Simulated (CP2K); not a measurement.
# Sn2Pt (Fm-3m) in CP2K: equation of state

How stiff is Sn2Pt in PBE, and what volume does it want? The cell is scaled to several volumes.

All numbers are computed with CP2K 2026.2; they aren't measurements. Logs are shortened: lines on timing, memory, paths and dates and some standing lists are left out, and cuts for length are marked.

**1. Starting point**

Symmetry: Fm-3m, No. 225, cubic system. Conventional cell: a = 6.425 Å, b = 6.425 Å, c = 6.425 Å, α = 90.00°, β = 90.00°, γ = 90.00°. Pt (site symmetry m-3m) has 8 Sn at 2.78 Å as nearest neighbours. Sn (site symmetry -43m) has 4 Pt at 2.78 Å as nearest neighbours.

**2. Single point, PBE, 22.10 Å³/atom**

sn2pt_eos.inp

```
&GLOBAL
  PROJECT sn2pt_eos
  RUN_TYPE ENERGY_FORCE
  PRINT_LEVEL LOW
&END GLOBAL
&FORCE_EVAL
  METHOD QS
  STRESS_TENSOR ANALYTICAL
  &DFT
    BASIS_SET_FILE_NAME BASIS_MOLOPT_UZH
    POTENTIAL_FILE_NAME POTENTIAL_UZH
    &MGRID
      CUTOFF 450
      REL_CUTOFF 60
      NGRIDS 4
    &END MGRID
    &QS
      METHOD GPW
      EPS_DEFAULT 1.0E-10
    &END QS
    &KPOINTS
      SCHEME MONKHORST-PACK 7 7 7
      GAMMA_CENTERED T
      SYMMETRY T
      SYMMETRY_BACKEND SPGLIB
    &END KPOINTS
    &SCF
      SCF_GUESS ATOMIC
      EPS_SCF 1.0E-6
      MAX_SCF 100
      ADDED_MOS 15
      CHOLESKY OFF
      EPS_EIGVAL 1.0E-7
      &DIAGONALIZATION ON
        ALGORITHM STANDARD
      &END DIAGONALIZATION
      &MIXING ON
        METHOD BROYDEN_MIXING
        ALPHA 0.4
        BETA 1.5
        NBUFFER 8
      &END MIXING
      &SMEAR ON
        METHOD FERMI_DIRAC
        ELECTRONIC_TEMPERATURE [K] 580.226
      &END SMEAR
    &END SCF
    &XC
      &XC_FUNCTIONAL PBE
      &END XC_FUNCTIONAL
    &END XC
    &PRINT
      &KPOINTS ON
      &END KPOINTS
      &MULLIKEN ON
      &END MULLIKEN
      &MO ON
        ENERGIES T
        OCCUPATION_NUMBERS T
        &EACH
          QS_SCF 0
        &END EACH
        ADD_LAST NUMERIC
      &END MO
    &END PRINT
  &END DFT
  &SUBSYS
    &CELL
      A 4.5431610691 0.0000000000 0.0000000000
      B 2.2715805346 3.9344928993 0.0000000000
      C 2.2715805346 1.3114976331 3.7094754795
      PERIODIC XYZ
    &END CELL
    &COORD
      Pt  0.0000000000 0.0000000000 0.0000000000
      Sn  6.8147416037 3.9344928993 2.7821066096
      Sn  2.2715805346 1.3114976331 0.9273688699
    &END COORD
    &KIND Pt
      BASIS_SET TZVP-MOLOPT-PBE-GTH-q18
      POTENTIAL GTH-PBE-q18
    &END KIND
    &KIND Sn
      BASIS_SET TZVP-MOLOPT-PBE-GTH-q4
      POTENTIAL GTH-PBE-q4
    &END KIND
    &PRINT
      &ATOMIC_COORDINATES ON
      &END ATOMIC_COORDINATES
      &CELL ON
      &END CELL
    &END PRINT
  &END SUBSYS
  &PRINT
    &FORCES ON
    &END FORCES
    &STRESS_TENSOR ON
    &END STRESS_TENSOR
  &END PRINT
&END FORCE_EVAL
```

Potentials or basis: POTENTIAL_UZH Pt GTH-PBE-q18, Sn GTH-PBE-q4; TZVP-MOLOPT-PBE-GTH basis.

Run with:

```console
$ OMP_NUM_THREADS=1 cp2k.psmp -i sn2pt_eos.inp -o sn2pt_eos.out
```

sn2pt_eos.out:

```text

 CP2K| version string:                                       CP2K version 2026.2
 CP2K| Input file name                                             sn2pt_eos.inp

 GLOBAL| Force Environment number                                              1
 GLOBAL| Basis set file name                                    BASIS_MOLOPT_UZH
 GLOBAL| Potential file name                                       POTENTIAL_UZH
 GLOBAL| MM Potential file name                                     MM_POTENTIAL
 GLOBAL| Coordinate file name                                      __STD_INPUT__
 GLOBAL| Method name                                                        CP2K
 GLOBAL| Project name                                                  sn2pt_eos
 GLOBAL| Run type                                                   ENERGY_FORCE
 GLOBAL| FFT library                                                       FFTW3
[... 8 lines left out ...]
 GLOBAL| CPU model name                                                  UNKNOWN

 CELL| Volume [angstrom^3]:                                            66.307004
 CELL| Vector a [angstrom]:       4.543     0.000     0.000   |a| =     4.543161
 CELL| Vector b [angstrom]:       2.272     3.934     0.000   |b| =     4.543161
 CELL| Vector c [angstrom]:       2.272     1.311     3.709   |c| =     4.543161
 CELL| Angle (b,c), alpha [degree]:                                    60.000000
 CELL| Angle (a,c), beta  [degree]:                                    60.000000
 CELL| Angle (a,b), gamma [degree]:                                    60.000000
 CELL| Numerically orthorhombic:                                              NO
 CELL| Periodicity                                                           XYZ

 CELL_REF| Volume [angstrom^3]:                                        66.307004
 CELL_REF| Vector a [angstrom     4.543     0.000     0.000   |a| =     4.543161
 CELL_REF| Vector b [angstrom     2.272     3.934     0.000   |b| =     4.543161
 CELL_REF| Vector c [angstrom     2.272     1.311     3.709   |c| =     4.543161
 CELL_REF| Angle (b,c), alpha [degree]:                                60.000000
 CELL_REF| Angle (a,c), beta  [degree]:                                60.000000
 CELL_REF| Angle (a,b), gamma [degree]:                                60.000000
 CELL_REF| Numerically orthorhombic:                                          NO
 CELL_REF| Periodicity                                                       XYZ
[... 9 lines left out ...]
 TOTAL NUMBERS AND MAXIMUM NUMBERS

  Total number of            - Atomic kinds:                                   2
                             - Atoms:                                          3
                             - Shell sets:                                     3
                             - Shells:                                        25
                             - Primitive Cartesian functions:                 14
                             - Cartesian basis functions:                     77
                             - Spherical basis functions:                     69

  Maximum angular momentum of- Orbital basis functions:                        3
                             - Local part of the GTH pseudopotential:          2
                             - Non-local part of the GTH pseudopotential:      5

 MODULE QUICKSTEP: ATOMIC COORDINATES IN ANGSTROM

   Atom Kind Element         X             Y             Z       Z(eff)     Mass
      1    1 Pt   78      0.000000      0.000000      0.000000  18.0000 195.0840
      2    2 Sn   50      6.814742      3.934493      2.782107   4.0000 118.7100
      3    2 Sn   50      2.271581      1.311498      0.927369   4.0000 118.7100

 SCF PARAMETERS         Density guess:                                    ATOMIC
[... 9 lines left out ...]
                        --------------------------------------------------------
                        level_shift [a.u.]:                             0.000000
[... 32 lines left out ...]
  Total energy (extrapolated to T->0):                       -127.22823959768608

 MO| EIGENVALUES AND OCCUPATION NUMBERS FOR K POINT 1
 MO|
 MO|  Index      Eigenvalue [a.u.]        Eigenvalue [eV]             Occupation
 MO|      1              -3.320585             -90.357708               2.000000
 MO|      2              -1.656523             -45.076273               2.000000
 MO|      3              -1.656430             -45.073758               2.000000
 MO|      4              -1.656430             -45.073757               2.000000
 MO|      5              -0.056444              -1.535931               2.000000
 MO|      6               0.004272               0.116235               2.000000
[... 20 lines left out ...]
 MO|     27               0.999441              27.196162               0.000000
 MO|     28               1.020137              27.759338               0.000000
 MO| Sum:                                                              26.000158
 MO| E(Fermi):            0.310072 a.u.          8.437490 eV

 MO| EIGENVALUES AND OCCUPATION NUMBERS FOR K POINT 2
 MO|
 MO|  Index      Eigenvalue [a.u.]        Eigenvalue [eV]             Occupation
 MO|      1              -3.320584             -90.357687               2.000000
 MO|      2              -1.656510             -45.075926               2.000000
 MO|      3              -1.656440             -45.074027               2.000000
 MO|      4              -1.656437             -45.073934               2.000000
 MO|      5              -0.061378              -1.670181               2.000000
 MO|      6               0.020046               0.545489               2.000000
[... 405 lines left out ...]
 MO| EIGENVALUES AND OCCUPATION NUMBERS FOR K POINT 14
 MO|
 MO|  Index      Eigenvalue [a.u.]        Eigenvalue [eV]             Occupation
 MO|      1              -3.320586             -90.357741               2.000000
 MO|      2              -1.656484             -45.075210               2.000000
 MO|      3              -1.656422             -45.073542               2.000000
 MO|      4              -1.656422             -45.073540               2.000000
 MO|      5              -0.093422              -2.542133               2.000000
 MO|      6               0.047063               1.280660               2.000000
[... 20 lines left out ...]
 MO|     27               0.897884              24.432668               0.000000
 MO|     28               1.157549              31.498514               0.000000
 MO| Sum:                                                              24.108502
 MO| E(Fermi):            0.310072 a.u.          8.437490 eV

 [... the levels of further k-points ...]

 !-----------------------------------------------------------------------------!
                     Mulliken Population Analysis

 #  Atom  Element  Kind  Atomic population                           Net charge
       1     Pt       1         18.659553                             -0.659553
       2     Sn       2          3.670224                              0.329776
       3     Sn       2          3.670224                              0.329776
 # Total charge                             26.000000                 -0.000000

 !-----------------------------------------------------------------------------!

 ENERGY| Total FORCE_EVAL ( QS ) energy [hartree]           -127.228400806354230

 FORCES| Atomic forces [hartree/bohr]
 FORCES|   Atom     x               y               z               |f|
 FORCES|      1  1.56454312E-10  2.81096267E-09 -2.96340452E-09   4.08751214E-09
 FORCES|      2 -1.16128637E-09 -8.70845296E-09  1.39298720E-08   1.64689730E-08
 FORCES|      3  1.00444023E-09  5.89712820E-09 -1.09663453E-08   1.24918273E-08
 FORCES| Sum    -3.91832980E-13 -3.62080961E-13  1.22179166E-13
 FORCES| Total atomic force                                       5.47323903E-13

 STRESS| Analytical stress tensor [bar]
 STRESS|                        x                   y                   z
 STRESS|      x        8.33766423611E+04   1.23492003021E-01   7.29123058655E-02
 STRESS|      y        1.23492003021E-01   8.33763098535E+04   1.43066335849E-01
 STRESS|      z        7.29123058655E-02   1.43066335849E-01   8.33760074288E+04
 STRESS| 1/3 Trace                                             8.33763198811E+04
 STRESS| Determinant                                           5.79599718811E+14

 STRESS| Eigenvectors and eigenvalues of the analytical stress tensor [bar]
 STRESS|                        1                   2                   3
 STRESS| Eigenvalues   8.33759497195E+04   8.33763071492E+04   8.33767027747E+04
 STRESS|      x          -0.034216050024     -0.387916742045      0.921059098626
 STRESS|      y          -0.358821565970      0.864919653746      0.350943124109
 STRESS|      z           0.932778830010      0.318487980630      0.168787026986
```

Wall time 44 s (1 thread of Arm Neoverse V1, shared host); peak memory 0.36 GiB.

Results:

* Free energy: -3462.0609 eV
* Pressure: 8.3 GPa
* Band gap on the k mesh: none (metal or under the smearing width)
* Mulliken charges: Pt -0.66; Sn +0.33 e

Caveat: Mulliken charges move with the basis; the basis of atomic orbitals isn't converged, which shifts pressures, moduli and gaps.

**3. Single point, PBE, 21.66 Å³/atom (volume scaled by 0.98)**

sn2pt_eos.inp: that of step 2 with these lines changed.

```diff
@@ -11,2 +11,3 @@
     POTENTIAL_FILE_NAME POTENTIAL_UZH
+    WFN_RESTART_FILE_NAME previous-RESTART.kp
     &MGRID
@@ -27,3 +28,3 @@
     &SCF
-      SCF_GUESS ATOMIC
+      SCF_GUESS RESTART
       EPS_SCF 1.0E-6
@@ -68,5 +69,5 @@
     &CELL
-      A 4.5431610691 0.0000000000 0.0000000000
-      B 2.2715805346 3.9344928993 0.0000000000
-      C 2.2715805346 1.3114976331 3.7094754795
+      A 4.5126691365 0.0000000000 0.0000000000
+      B 2.2563345683 3.9080861110 0.0000000000
+      C 2.2563345683 1.3026953703 3.6845789208
       PERIODIC XYZ
@@ -75,4 +76,4 @@
       Pt  0.0000000000 0.0000000000 0.0000000000
-      Sn  6.8147416037 3.9344928993 2.7821066096
-      Sn  2.2715805346 1.3114976331 0.9273688699
+      Sn  6.7690037048 3.9080861110 2.7634341906
+      Sn  2.2563345683 1.3026953703 0.9211447302
     &END COORD
```

Potentials or basis: POTENTIAL_UZH Pt GTH-PBE-q18, Sn GTH-PBE-q4; TZVP-MOLOPT-PBE-GTH basis.

Run with:

```console
$ OMP_NUM_THREADS=1 cp2k.psmp -i sn2pt_eos.inp -o sn2pt_eos.out
```

Run time: 40 s. Hardware: 1 thread of Arm Neoverse V1, shared host; peak memory 0.36 GiB.

The run converged. Its results:

- Free energy: -3461.9806 eV
- Pressure: 11.1 GPa
- Band gap on the k mesh: none (metal or under the smearing width)
- Mulliken charges: Pt -0.66; Sn +0.33 e

Caveat: Mulliken charges move with the basis; the basis of atomic orbitals isn't converged, which shifts pressures, moduli and gaps.

**4. Single point, PBE, 22.54 Å³/atom (volume scaled by 1.02)**

sn2pt_eos.inp: that of step 3 with these lines changed.

```diff
@@ -69,5 +69,5 @@
     &CELL
-      A 4.5126691365 0.0000000000 0.0000000000
-      B 2.2563345683 3.9080861110 0.0000000000
-      C 2.2563345683 1.3026953703 3.6845789208
+      A 4.5732491053 0.0000000000 0.0000000000
+      B 2.2866245527 3.9605499030 0.0000000000
+      C 2.2866245527 1.3201833010 3.7340422582
       PERIODIC XYZ
@@ -76,4 +76,4 @@
       Pt  0.0000000000 0.0000000000 0.0000000000
-      Sn  6.7690037048 3.9080861110 2.7634341906
-      Sn  2.2563345683 1.3026953703 0.9211447302
+      Sn  6.8598736580 3.9605499030 2.8005316936
+      Sn  2.2866245527 1.3201833010 0.9335105646
     &END COORD
```

Run with:

```console
$ OMP_NUM_THREADS=1 cp2k.psmp -i sn2pt_eos.inp -o sn2pt_eos.out
```

Run time: 38 s. Hardware: 1 thread of Arm Neoverse V1, shared host; peak memory 0.36 GiB.

Results (log left out):

```yaml
Free_energy: -3462.1194 eV
Pressure: 5.8 GPa
Band_gap_on_the_k_mesh: none (metal or under the smearing width)
Mulliken_charges: Pt -0.66; Sn +0.33 e
```

Caveat: Mulliken charges move with the basis; the basis of atomic orbitals isn't converged, which shifts pressures, moduli and gaps.

**5. Single point, PBE, 21.22 Å³/atom (volume scaled by 0.96)**

sn2pt_eos.inp: that of step 4 with these lines changed.

```diff
@@ -69,5 +69,5 @@
     &CELL
-      A 4.5732491053 0.0000000000 0.0000000000
-      B 2.2866245527 3.9605499030 0.0000000000
-      C 2.2866245527 1.3201833010 3.7340422582
+      A 4.4817594737 0.0000000000 0.0000000000
+      B 2.2408797369 3.8813175578 0.0000000000
+      C 2.2408797369 1.2937725193 3.6593412868
       PERIODIC XYZ
@@ -76,4 +76,4 @@
       Pt  0.0000000000 0.0000000000 0.0000000000
-      Sn  6.8598736580 3.9605499030 2.8005316936
-      Sn  2.2866245527 1.3201833010 0.9335105646
+      Sn  6.7226392106 3.8813175578 2.7445059651
+      Sn  2.2408797369 1.2937725193 0.9148353217
     &END COORD
```

Run with:

```console
$ OMP_NUM_THREADS=1 cp2k.psmp -i sn2pt_eos.inp -o sn2pt_eos.out
```

Run time: 44 s. Hardware: 1 thread of Arm Neoverse V1, shared host; peak memory 0.36 GiB.

Results (log left out):

```yaml
Free_energy: -3461.8762 eV
Pressure: 14.2 GPa
Band_gap_on_the_k_mesh: none (metal or under the smearing width)
Mulliken_charges: Pt -0.65; Sn +0.33 e
```

Caveat: Mulliken charges move with the basis; the basis of atomic orbitals isn't converged, which shifts pressures, moduli and gaps.

**6. Single point, PBE, 22.99 Å³/atom (volume scaled by 1.04)**

sn2pt_eos.inp: that of step 5 with these lines changed.

```diff
@@ -69,5 +69,5 @@
     &CELL
-      A 4.4817594737 0.0000000000 0.0000000000
-      B 2.2408797369 3.8813175578 0.0000000000
-      C 2.2408797369 1.2937725193 3.6593412868
+      A 4.6029463602 0.0000000000 0.0000000000
+      B 2.3014731802 3.9862684802 0.0000000000
+      C 2.3014731802 1.3287561601 3.7582899653
       PERIODIC XYZ
@@ -76,4 +76,4 @@
       Pt  0.0000000000 0.0000000000 0.0000000000
-      Sn  6.7226392106 3.8813175578 2.7445059651
-      Sn  2.2408797369 1.2937725193 0.9148353217
+      Sn  6.9044195404 3.9862684802 2.8187174740
+      Sn  2.3014731801 1.3287561601 0.9395724913
     &END COORD
```

Potentials or basis: POTENTIAL_UZH Pt GTH-PBE-q18, Sn GTH-PBE-q4; TZVP-MOLOPT-PBE-GTH basis.

Run with:

```console
$ OMP_NUM_THREADS=1 cp2k.psmp -i sn2pt_eos.inp -o sn2pt_eos.out
```

It took 39 s on 1 thread of Arm Neoverse V1, shared host; peak memory 0.36 GiB.

The run converged. Its results:

```
Free energy            : -3462.1583 eV
Pressure               : 3.6 GPa
Band gap on the k mesh : none (metal or under the smearing width)
Mulliken charges       : Pt -0.67; Sn +0.33 e
```

Caveat: Mulliken charges move with the basis; the basis of atomic orbitals isn't converged, which shifts pressures, moduli and gaps.

**7. Single point, PBE, 20.78 Å³/atom (volume scaled by 0.94)**

sn2pt_eos.inp: that of step 6 with these lines changed.

```diff
@@ -69,5 +69,5 @@
     &CELL
-      A 4.6029463602 0.0000000000 0.0000000000
-      B 2.3014731802 3.9862684802 0.0000000000
-      C 2.3014731802 1.3287561601 3.7582899653
+      A 4.4504174729 0.0000000000 0.0000000000
+      B 2.2252087365 3.8541745890 0.0000000000
+      C 2.2252087365 1.2847248630 3.6337506503
       PERIODIC XYZ
@@ -76,4 +76,4 @@
       Pt  0.0000000000 0.0000000000 0.0000000000
-      Sn  6.9044195404 3.9862684802 2.8187174740
-      Sn  2.3014731801 1.3287561601 0.9395724913
+      Sn  6.6756262094 3.8541745890 2.7253129877
+      Sn  2.2252087365 1.2847248630 0.9084376626
     &END COORD
```

Run with:

```console
$ OMP_NUM_THREADS=1 cp2k.psmp -i sn2pt_eos.inp -o sn2pt_eos.out
```

Run time: 44 s. Hardware: 1 thread of Arm Neoverse V1, shared host; peak memory 0.36 GiB.

Results (log left out):

```
Free energy            : -3461.7450 eV
Pressure               : 17.6 GPa
Band gap on the k mesh : none (metal or under the smearing width)
Mulliken charges       : Pt -0.65; Sn +0.33 e
```

Caveat: Mulliken charges move with the basis; the basis of atomic orbitals isn't converged, which shifts pressures, moduli and gaps.

**8. Single point, PBE, 23.43 Å³/atom (volume scaled by 1.06)**

sn2pt_eos.inp: that of step 7 with these lines changed.

```diff
@@ -69,5 +69,5 @@
     &CELL
-      A 4.4504174729 0.0000000000 0.0000000000
-      B 2.2252087365 3.8541745890 0.0000000000
-      C 2.2252087365 1.2847248630 3.6337506503
+      A 4.6322652804 0.0000000000 0.0000000000
+      B 2.3161326402 4.0116594099 0.0000000000
+      C 2.3161326402 1.3372198033 3.7822287634
       PERIODIC XYZ
@@ -76,4 +76,4 @@
       Pt  0.0000000000 0.0000000000 0.0000000000
-      Sn  6.6756262094 3.8541745890 2.7253129877
-      Sn  2.2252087365 1.2847248630 0.9084376626
+      Sn  6.9483979206 4.0116594099 2.8366715726
+      Sn  2.3161326402 1.3372198033 0.9455571909
     &END COORD
```

Run with:

```console
$ OMP_NUM_THREADS=1 cp2k.psmp -i sn2pt_eos.inp -o sn2pt_eos.out
```

It took 38 s on 1 thread of Arm Neoverse V1, shared host; peak memory 0.36 GiB.

The run converged. Its results:

* Free energy: -3462.1796 eV
* Pressure: 1.6 GPa
* Band gap on the k mesh: none (metal or under the smearing width)
* Mulliken charges: Pt -0.67; Sn +0.33 e

Caveat: Mulliken charges move with the basis; the basis of atomic orbitals isn't converged, which shifts pressures, moduli and gaps.

**9. Equation of state, PBE**

Potentials or basis: POTENTIAL_UZH Pt GTH-PBE-q18, Sn GTH-PBE-q4; TZVP-MOLOPT-PBE-GTH basis.

No new run: the results of the series are fitted here.

What came out:

* Equilibrium volume: 23.81 Å³/atom (rough: see the caveat)
* Bulk modulus: 95 GPa (rough)

Energy against volume, from the lowest point:
```
volume (Å³/atom)  energy (meV/atom)
          20.776             144.86
          21.218             101.15
          21.660              66.35
          22.102              39.59
          22.544              20.09
          22.986               7.12
          23.428               0.00
```

Caveat: the minimum lies near or beyond the end of the volumes run; the basis of atomic orbitals isn't converged, which shifts pressures, moduli and gaps. The run has no spin-orbit coupling, so splittings on Pt are missing.
